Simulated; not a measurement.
**Li$_{3}$BrO: the gap from level to level**

A database entry relaxed whole under PBEsol at zero pressure (Pm-3m, No. 221):

```xyz
5
Lattice="3.9361 0.0000 0.0000 0.0000 3.9361 0.0000 0.0000 0.0000 3.9361" Properties=species:S:1:pos:R:3 pbc="T T T"
Li    1.9681    0.0000    0.0000
Li    0.0000    1.9681    0.0000
Li    0.0000    0.0000    1.9681
Br    1.9681    1.9681    1.9681
O     0.0000    0.0000    0.0000
```

Its volume is 12.20 Å³ an atom, -8.6 % against the entry's 13.35, a cell as deposited in COD (1989).

Single points on this cell with plane-wave PAW DFT (hybrids 420 eV; fermi-dirac occupations of width 0.020 eV; no moments): HSE06 on a 6×6×6 Γ-centred mesh; PBE0 on a 6×6×6 Γ-centred mesh. A PBEsol run on the same cell placed the band edges, to judge whether these meshes hold them.

Q: How do gap, pressure and charges move from level to level?

A: The runs give:

```csv
level,"gap (eV), or kind",pressure (GPa),Bader charge of Li (e),Bader charge of Br (e),Bader charge of O (e)
HSE06,5.90,0.4,+0.89,-0.93,-1.73
PBE0,6.62,0.4,+0.89,-0.93,-1.73
```

PBE0 keeps its exact exchange at long range, where HSE06 screens it, and its gap is wider by 0.72 eV on their common mesh.

Caveats: the relaxation kept the start's symmetry; HSE06 is read on its mesh and at the zone's corners, PBE0 on its mesh alone; the relaxed cell lies far from the entry, by an error of the functional or of the entry; hybrid pressures are good to a few tenths of a GPa; no spin-orbit coupling, which narrows gaps of heavier elements; pressure is positive in compression.

Cost: 4 timed runs behind this (inputs of 5 atoms) took 5.5 s to 1.7 min of wall time each, on 2 threads of Intel Xeon Platinum 8488C (Sapphire Rapids). Launch command: `dft run input.yaml --threads 2 --pin off --max-ram 5632MiB --backend cpu --events-out ev --progress --plain --runs-dir out`. The hosts were shared with other jobs. The program was a development build.
